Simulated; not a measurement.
**Relaxing CsCdCl₃**

These are results of DFT r2SCAN, scalar-relativistic, plane waves, PAW, not measurements. (500 eV cutoff, 6×6×6 k-mesh, Gaussian smearing of 0.02 eV, no spin polarisation)

What was changed: biaxial strain in the a-b plane, c and atoms relaxed: +2.0 %.

Command:

```bash
dft run input.yaml --threads 1 --pin off --max-ram 2560MiB --backend cpu --events-out ev --progress --plain --runs-dir out
```

Input:

```yaml
crystal:
  lattice:
    - [5.3624483618, 0.0, 0.0]
    - [0.0, 5.3624483618, 0.0]
    - [0.0, 0.0, 5.1942146877]
  atoms:
    - { symbol: Cs, position: [0.0, 0.0, 0.0] }
    - { symbol: Cd, position: [0.5, 0.5, 0.5] }
    - { symbol: Cl, position: [0.0, 0.5, 0.5] }
    - { symbol: Cl, position: [0.5, 0.0, 0.5] }
    - { symbol: Cl, position: [0.5, 0.5, 0.0] }
basis:
  ecutwfc: 500
kpoints:
  mp_grid: { grid: [6, 6, 6] }
hamiltonian:
  xc: r2scan
scf:
  occupations: { method: gaussian, width: 0.02 }
output:
  forces: true
  stress: true
  eigenvalues: true
relax:
  adjacent_minimum: "off"
  f_tol: 0.008
  max_steps: 40
  cell: { stress_tol: 0.015, fix: [a, b, gamma] }
```

F is the free energy. Steps run on the plane waves of an earlier cell, but the last one, and at times one on the way, on a freshly chosen basis, so a repeated geometry can differ a little in energy. The held parts of the cell keep their stress, so P needn't end at zero.

Steps:

```json
{"step": "1", "F − F(1) (eV)": "0.0000", "largest force component (eV/Å)": "0.000", "V (Å³/atom)": "29.873", "P (GPa)": "-0.85"}
{"step": "2", "F − F(1) (eV)": "0.0000", "largest force component (eV/Å)": "0.000", "V (Å³/atom)": "29.858", "P (GPa)": "-0.84"}
{"step": "3", "F − F(1) (eV)": "0.0000", "largest force component (eV/Å)": "0.000", "V (Å³/atom)": "29.848", "P (GPa)": "-0.82"}
{"step": "4", "F − F(1) (eV)": "0.0000", "largest force component (eV/Å)": "0.000", "V (Å³/atom)": "29.848", "P (GPa)": "-0.82"}
```

Relaxed structure:

```xyz
5
Lattice="5.3624 0.0000 0.0000 0.0000 5.3624 0.0000 0.0000 0.0000 5.1900" Properties=species:S:1:pos:R:3 pbc="T T T"
Cs    0.0000    0.0000    0.0000
Cd    2.6812    2.6812    2.5950
Cl    0.0000    2.6812    2.5950
Cl    2.6812    0.0000    2.5950
Cl    2.6812    2.6812    0.0000
```

Symmetry: P4/mmm, No. 123, tetragonal system. The conventional cell has a = 5.362 Å, b = 5.362 Å, c = 5.190 Å, α = 90.00°, β = 90.00°, γ = 90.00°. Around Cs (site symmetry 4/mmm) lie 12 Cl at 3.73 to 3.79 Å. Cd (site symmetry 4/mmm) has 6 Cl at 2.59 to 2.68 Å as nearest neighbours. Cl (site symmetry mmm) has 2 Cd at 2.68 Å as nearest neighbours. Cl (site symmetry 4/mmm) is surrounded by 2 Cd at 2.59 Å.

The run converged. The run took 85 s on 1 thread of Intel(R) Xeon(R) Platinum 8259CL CPU @ 2.50GHz (Skylake/Cascade Lake), on a shared host, peak memory 0.84 GiB.